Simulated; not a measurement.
A first try at a convergence test of the plane-wave cutoff of HgTe, space group I-4m2, using the DFT code, driven from Python.

Contents of `hgte.xyz`:
```text
2
Lattice="-3.045603 3.045603 1.55941 3.045603 -3.045603 1.55941 3.045603 3.045603 -1.55941" Properties=species:S:1:pos:R:3 pbc="T T T"
Hg    3.04560300    0.00000000    0.77970500
Te    0.00000000    0.00000000    0.00000000
```

Interactive session:
```pycon
>>> from dataclasses import dataclass
>>> import dft as az
>>> @dataclass
... class RunConfig:
...     kspacing: float = 0.29
...     dispersion: str = 'd3bjatm'
...     filling: str = 'Fixed'
...
>>> opts = RunConfig()
>>> hgte = az.Crystal.from_extxyz('hgte.xyz')
>>> hgte.resolved().sites[-1]
Site(symbol='Te', position=(0.0, 0.0, 0.0), moment=None, axis=None, held=None, saved=None)
>>> job = (
...     hgte.calculation()
...     .kpoints(spacing=opts.kspacing)
...     .functional(az.Functional.PBESOL, dispersion=opts.dispersion)
...     .occupations(opts.filling)  # whole-number filling, right only where there is a gap
... )
>>> rows = []
>>> for value in [250, 300, 350, 400, 450]:
...     rep = job.basis(value).run(threads=1, backend='cpu').report
...     rows.append((value, rep['free_energy_ev'] / len(rep['lattice']['sites']), rep['n_iterations'], rep['n_pw']))
...
DeckWarning: basis.ecutwfc = 250 eV is below the records' recommended 420 eV, and the density's cutoff is lower with it unless basis.ecutrho_ratio is high enough to keep the records' density cutoff: compare with a run at a higher cutoff
RunWarning: iter 1: σ=0 fill of 18 bands saw a band overlap (occupied 12.4068 eV > unoccupied 9.4081 eV) — on an unconverged iterate often a transient of an unconverged empty band; one that stands at the close is told there (band_overlap_at_count); if the run [...]
RunWarning: the bands overlap at the fill by count (18 filled at each k-point of a channel): the highest filled level, 12.342314 eV at k-index 4, stands 2.9979 eV over the lowest empty one, 9.344411 eV at k-index 54, so that a fill of the lowest levels lies [...]
DeckWarning: basis.ecutwfc = 300 eV is below the records' recommended 420 eV, and the density's cutoff is lower with it unless basis.ecutrho_ratio is high enough to keep the records' density cutoff: compare with a run at a higher cutoff
DeckWarning: basis.ecutwfc = 350 eV is below the records' recommended 420 eV, and the density's cutoff is lower with it unless basis.ecutrho_ratio is high enough to keep the records' density cutoff: compare with a run at a higher cutoff
DeckWarning: basis.ecutwfc = 400 eV is below the records' recommended 420 eV, and the density's cutoff is lower with it unless basis.ecutrho_ratio is high enough to keep the records' density cutoff: compare with a run at a higher cutoff
>>> print(' cutoff (eV)   F/atom (eV)    iterations   plane waves')
 cutoff (eV)   F/atom (eV)    iterations   plane waves
>>> for row in rows:
...     print(f'{str(row[0]):>12s}  {row[1]:12.5f}  {row[2]:12d}  {row[3]:12d}')
...
         250  -10283.87632             7           501
         300  -10284.88363             6           701
         350  -10284.97037             6           837
         400  -10284.97334             6          1041
         450  -10284.97430             6          1221
>>> # differences from the last row
>>> for row in rows[:-1]:
...     shift = 1000 * (row[1] - rows[-1][1])
...     print(f'{row[0]}: {shift:+.2f} meV/atom' + ('  (within 1 meV)' if abs(shift) < 1 else ''))
...
250: +1097.98 meV/atom
300: +90.67 meV/atom
350: +3.93 meV/atom
400: +0.96 meV/atom  (within 1 meV)
```

No error stopped it. What is wrong with the input all the same?

The fault: fixed occupations, though the bands overlap at this level of theory. The change:

```diff
--- before
+++ after
@@
     dispersion: str = 'd3bjatm'
-    filling: str = 'Fixed'
+    filling: str = 'fermi_dirac'
+    smearing_width: float = 0.1
 
@@
     .functional(az.Functional.PBESOL, dispersion=opts.dispersion)
-    .occupations(opts.filling)  # whole-number filling, right only where there is a gap
+    .occupations(opts.filling, width=opts.smearing_width)  # fractional filling near the Fermi level
 )
```

Interactive session:
```pycon
[earlier lines as before]
>>> @dataclass
... class RunConfig:
...     kspacing: float = 0.29
...     dispersion: str = 'd3bjatm'
...     filling: str = 'fermi_dirac'
...     smearing_width: float = 0.1
...
>>> opts = RunConfig()
>>> hgte = az.Crystal.from_extxyz('hgte.xyz')
>>> hgte.resolved().sites[-1]
Site(symbol='Te', position=(0.0, 0.0, 0.0), moment=None, axis=None, held=None, saved=None)
>>> job = (
...     hgte.calculation()
...     .kpoints(spacing=opts.kspacing)
...     .functional(az.Functional.PBESOL, dispersion=opts.dispersion)
...     .occupations(opts.filling, width=opts.smearing_width)  # fractional filling near the Fermi level
... )
>>> rows = []
>>> for value in [250, 300, 350, 400, 450]:
...     rep = job.basis(value).run(threads=1, backend='cpu').report
...     rows.append((value, rep['free_energy_ev'] / len(rep['lattice']['sites']), rep['n_iterations'], rep['n_pw']))
...
DeckWarning: basis.ecutwfc = 250 eV is below the records' recommended 420 eV, and the density's cutoff is lower with it unless basis.ecutrho_ratio is high enough to keep the records' density cutoff: compare with a run at a higher cutoff
DeckWarning: basis.ecutwfc = 300 eV is below the records' recommended 420 eV, and the density's cutoff is lower with it unless basis.ecutrho_ratio is high enough to keep the records' density cutoff: compare with a run at a higher cutoff
DeckWarning: basis.ecutwfc = 350 eV is below the records' recommended 420 eV, and the density's cutoff is lower with it unless basis.ecutrho_ratio is high enough to keep the records' density cutoff: compare with a run at a higher cutoff
DeckWarning: basis.ecutwfc = 400 eV is below the records' recommended 420 eV, and the density's cutoff is lower with it unless basis.ecutrho_ratio is high enough to keep the records' density cutoff: compare with a run at a higher cutoff
>>> print(' cutoff (eV)   F/atom (eV)    iterations   plane waves')
 cutoff (eV)   F/atom (eV)    iterations   plane waves
>>> for row in rows:
...     print(f'{str(row[0]):>12s}  {row[1]:12.5f}  {row[2]:12d}  {row[3]:12d}')
...
         250  -10284.06387             7           501
         300  -10285.07160             7           701
         350  -10285.15848             7           837
         400  -10285.16147             7          1041
         450  -10285.16244             6          1221
>>> # differences from the last row
>>> for row in rows[:-1]:
...     shift = 1000 * (row[1] - rows[-1][1])
...     print(f'{row[0]}: {shift:+.2f} meV/atom' + ('  (within 1 meV)' if abs(shift) < 1 else ''))
...
250: +1098.57 meV/atom
300: +90.84 meV/atom
350: +3.95 meV/atom
400: +0.96 meV/atom  (within 1 meV)
```

Dispersion corrections can be off by several per cent in the lattices of metals, and by several GPa in the pressure at a fixed cell. Spin-orbit coupling, which matters for elements this heavy, is left out. This cell is a computed structure, which may not be the phase found in nature. Warnings are shown shortened and without file and line. Shifts are counted from the last row, which is itself no proven limit. Wall time of the script: 18 s on 1 thread of Arm Neoverse V2, with other jobs on the host, peak memory 0.44 GiB.
